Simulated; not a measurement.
Cell and atoms are relaxed with the symmetry kept. Start:

```cif
data_structure
_symmetry_space_group_name_H-M 'P 1'
_symmetry_Int_Tables_number 1
_cell_length_a 5.3126
_cell_length_b 5.3126
_cell_length_c 4.8824
_cell_angle_alpha 90.000
_cell_angle_beta 90.000
_cell_angle_gamma 120.000
_cell_volume 119.34
loop_
_atom_site_label
_atom_site_type_symbol
_atom_site_fract_x
_atom_site_fract_y
_atom_site_fract_z
_atom_site_occupancy
Mg1 Mg 0.66667 0.33333 0.50000 1
Mg2 Mg 0.31656 0.00000 0.00000 1
Mg3 Mg 0.68344 0.68344 0.00000 1
Mg4 Mg 0.00000 0.31656 0.00000 1
Mg5 Mg 0.33333 0.66667 0.50000 1
Cu1 Cu 0.00000 0.00000 0.50000 1
```

The calculation used DFT PBE, scalar-relativistic, plane waves, PAW.

Cutoff 420 eV; k points 9×9×8 on the computed 6-atom cell (Γ-centred); Gaussian smearing, width 0.10 eV; no spin polarisation.

Q: What does it relax to?

A: The volume goes up by 0.21 Å³/atom to 20.10 Å³/atom, and the energy falls by 0.4 meV/atom. Final structure:
```cif
data_structure
_symmetry_space_group_name_H-M 'P-62m'
_symmetry_Int_Tables_number 189
_cell_length_a 5.3439
_cell_length_b 5.3439
_cell_length_c 4.8761
_cell_angle_alpha 90.000
_cell_angle_beta 90.000
_cell_angle_gamma 120.000
_cell_volume 120.59
loop_
_atom_site_label
_atom_site_type_symbol
_atom_site_symmetry_multiplicity
_atom_site_Wyckoff_symbol
_atom_site_fract_x
_atom_site_fract_y
_atom_site_fract_z
_atom_site_occupancy
Mg1 Mg 2 d 0.66667 0.33333 0.50000 1
Mg2 Mg 3 f 0.31654 0.00000 0.00000 1
Cu1 Cu 1 b 0.00000 0.00000 0.50000 1
```

Cost: 1 run of about 1.8 core-minutes, on Arm Neoverse V1 (shared hosts).